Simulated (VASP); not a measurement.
# TmSb under changes of volume

One of the cells (29.017 Å³/atom); the others are scaled copies at fixed shape and fractional positions:

```xyz
2
Lattice="0.0000 3.0729 3.0729 3.0729 0.0000 3.0729 3.0729 3.0729 0.0000" Properties=species:S:1:pos:R:3 pbc="T T T"
Tm    3.0729    3.0729    3.0729
Sb    0.0000    0.0000    0.0000
```

```yaml
Program: VASP 6.6.1
Functional: PBE
Potentials_or_basis: VASP PAW PBE potentials, release 64 (Tm, Sb)
Cutoff: 520 eV
k_mesh: 8 × 8 × 8
Occupations: fermi-dirac, width 0.05 eV
Spin: collinear spin, ferromagnetic start
Starting_moments: "[2.0, 0.0] μB"
```

```tsv
volume (Å³/atom)	energy over the lowest point (meV/atom)	pressure (GPa)
26.741	?	?
27.310	53.07	6.2
27.879	34.03	4.7
29.017	9.38	2.3
29.586	2.97	1.2
30.155	0.00	0.4
```

Task: What does the run at 26.741 Å³/atom give?

Result: Energy over the lowest point 77.16 meV/atom; pressure 7.6 GPa.

Worked out: A Birch-Murnaghan fit of order 3 (a polynomial in V^(-2/3)) to the other rows has its minimum at 30.40 Å³/atom, just outside them, with B0 = V·E''(V) = 45 GPa and B' = 4.1. It gives 77.22 meV/atom at 26.741 Å³/atom, against the run's 77.16, and -dE/dV = 7.6 GPa, against 7.6.

Energies are extrapolated to zero smearing.

Caveats: the magnetic or orbital state may not be the lowest; without U or exact exchange the f levels are misplaced, which can close gaps and shift moments and volumes.

Cost: 6 timed runs behind this (PBE equation of state; inputs of 2 atoms) took 2.5 to 4.4 min of wall time each (median 2.9 min), on one MPI rank of Intel Xeon Platinum 8488C (Sapphire Rapids). Launch command: `mpirun -np 1 vasp_std > vasp.out`. The hosts were shared with other jobs, which can slow a run.
